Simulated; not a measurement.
# SbAs under changes of volume

One of the cells (26.599 Å³/atom); the others are scaled copies at fixed shape and fractional positions:

```xyz
2
Lattice="2.0327 1.1736 3.7166 -2.0327 1.1736 3.7166 0.0000 -2.3472 3.7166" Properties=species:S:1:pos:R:3 pbc="T T T"
Sb    0.0000    0.0000    8.5954
As    0.0000    0.0000    2.5544
```

The cell is a database's computed one.

* Program: an electronic-structure code
* Functional: PBEsol
* Potentials or basis: built-in PAW
* Cutoff: 420 eV (not typed: the program's choice for these potentials)
* k mesh: 8 × 8 × 8
* Occupations: fermi-dirac, width 0.05 eV
* Spin: no spin polarisation

```csv
volume (Å³/atom),energy over the lowest point (meV/atom),pressure (GPa),largest force (eV/Å)
25.003,6.27,2.4,0.505
25.535,?,?,?
26.067,0.00,-0.5,0.224
26.599,3.65,-1.7,0.100
27.131,11.20,-2.8,0.015
27.663,22.28,-3.8,0.122
28.194,36.49,-4.7,0.221
```

What does the run at 25.535 Å³/atom give?

Energy over the lowest point 0.71 meV/atom; pressure 0.9 GPa; largest force 0.359 eV/Å.

Worked out: A Birch-Murnaghan fit of order 3 (a polynomial in V^(-2/3)) to the other rows has its minimum at 25.88 Å³/atom with B0 = V·E''(V) = 66 GPa and B' = 4.2 at fixed shape and positions, which overstates the stiffness. It gives 0.71 meV/atom at 25.535 Å³/atom, against the run's 0.71, and -dE/dV = 0.9 GPa, against 0.9.

Energies are extrapolated to zero smearing.

Caveats: the PAW data sets come from PBE, with cores solved anew for the run's functional, which leaves a small shift of forces and pressure.

Timing: 7 timed runs behind this (PBEsol single point; inputs of 2 atoms) needed 2.5 to 3.3 s of wall time each (median 2.7 s), on 2 threads of Arm Neoverse V2. Launch command: `dft run input.yaml --threads 2 --pin off --max-ram 5632MiB --backend cpu --events-out ev --progress --plain --runs-dir out`. The hosts were shared, and the program was a development build.
